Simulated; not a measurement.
# Donors, acceptors and traps in SiC (P6_3mc)

Plane-wave DFT, PBE, scalar-relativistic PAW potentials, cutoff 420 eV, no spin-orbit coupling; collinear spin where a cell may carry moments. Host SiC (P6_3mc), Kohn–Sham gap 2.31 eV. Supercells of the given numbers of host atoms, atoms relaxed at the host's cell, one site and start each; cells this small leave errors of tenths of an eV. Charged cells carry image-charge and alignment terms; levels count from the valence band top.

| defect | host atoms | levels between neighbouring charges (eV) |
| --- | --- | --- |
| Zr on a Si site (b) | 36 | (+1/0) under the valence top, (0/-1) over the conduction bottom |
| Hf on a Si site (b) | 48 | (+1/0) under the valence top, (0/-1) over the conduction bottom |
| Ni on a Si site (b) | 48 | (+1/0) 0.33, (0/-1) 0.75 |
| Pb on a Si site (b) | 48 | (+1/0) under the valence top, (0/-1) over the conduction bottom |

Which charge does each defect take with the Fermi level 0.1 eV inside either band edge, and what does it do to the carriers?

A charge q is lowest where E(q) + qE_F is least, so a level marks the Fermi energy at which two charges cost the same; where a level to a lower charge lies under the one before it, the charge between is skipped.
- Zr on a Si site (b): 0 near the valence top, 0 near the conduction bottom; neutral across this gap.
- Hf on a Si site (b): 0 near the valence top, 0 near the conduction bottom; neutral across this gap.
- Ni on a Si site (b): +1 near the valence top, -1 near the conduction bottom; amphoteric: it gives electrons in p-type and takes them in n-type material (the potential alignment is flagged as doubtful, which leaves tenths of an eV).
- Pb on a Si site (b): 0 near the valence top, 0 near the conduction bottom; neutral across this gap.

Only the charges computed compete, so others of either sign may be missing and a defect may be amphoteric. A level outside the gap means that the carrier costs less in a host band than on the defect. Shallow levels can't be resolved in cells this small, and a functional that widens the gap moves the band edges away from deep levels, so a level near an edge here may be deep in the real crystal.

Spin-orbit coupling, left out, matters for the members with heavy elements.

Cost: about 51 core-minutes for the runs cited, on Arm Neoverse V1 (shared hosts).